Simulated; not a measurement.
## KCl under changes of volume

One of the cells (28.294 Å³/atom); the others are scaled copies at fixed shape and fractional positions:

```xyz
2
Lattice="3.8392 0.0000 0.0000 0.0000 3.8392 0.0000 0.0000 0.0000 3.8392" Properties=species:S:1:pos:R:3 pbc="T T T"
K     0.0000    0.0000    0.0000
Cl    1.9196    1.9196    1.9196
```

Measurements of this composition are mostly on another form, of space group No. 225.

```yaml
Program: an electronic-structure code
Functional: r2SCAN
Potentials_or_basis: all-electron LAPW, scalar-relativistic
Cutoff: 125 eV (chosen from the basis error)
Basis_error_allowed: 0.001 eV/atom
k_mesh: 7 × 7 × 7
Occupations: fermi-dirac, width 0.05 eV
Spin: no spin polarisation
```

```csv
volume (Å³/atom),energy over the lowest point (meV/atom),pressure (GPa),gap on the mesh (eV)
26.596,0.00,0.2,5.87
27.162,?,?,?
27.728,2.05,-0.7,5.67
28.294,5.24,-1.1,5.57
28.860,9.66,-1.4,5.49
29.426,15.16,-1.7,5.40
29.991,21.59,-1.9,5.33
```

**Question.** What does the run at 27.162 Å³/atom give?

**Answer.** Energy over the lowest point 0.24 meV/atom; pressure -0.3 GPa; gap on the mesh 5.76 eV.

Worked out: A Birch-Murnaghan fit of order 3 (a polynomial in V^(-2/3)) to the other rows has its minimum at 26.80 Å³/atom with B0 = V·E''(V) = 23 GPa and B' = 4.9. It gives 0.24 meV/atom at 27.162 Å³/atom, against the run's 0.24, and -dE/dV = -0.3 GPa, against -0.3. A parabola through the other rows of the gap, of slope -4.9 eV per unit of ln V there, gives 5.77 eV, against the run's 5.76.

Energies are extrapolated to zero smearing.

Caveats: an odd mesh through Γ misses points on the zone boundary, where band edges often lie.

Time and hardware: 7 timed runs behind this (r2SCAN single point; inputs of 2 atoms) needed 1.9 to 2.1 s of wall time each (median 2 s), on one thread of AMD EPYC 9R45 (Zen 5). Launch command: `dft run input.yaml --threads 1 --pin off --max-ram 3072MiB --backend cpu --events-out ev --progress --plain --runs-dir out`. The hosts were shared, and the program was a development build.
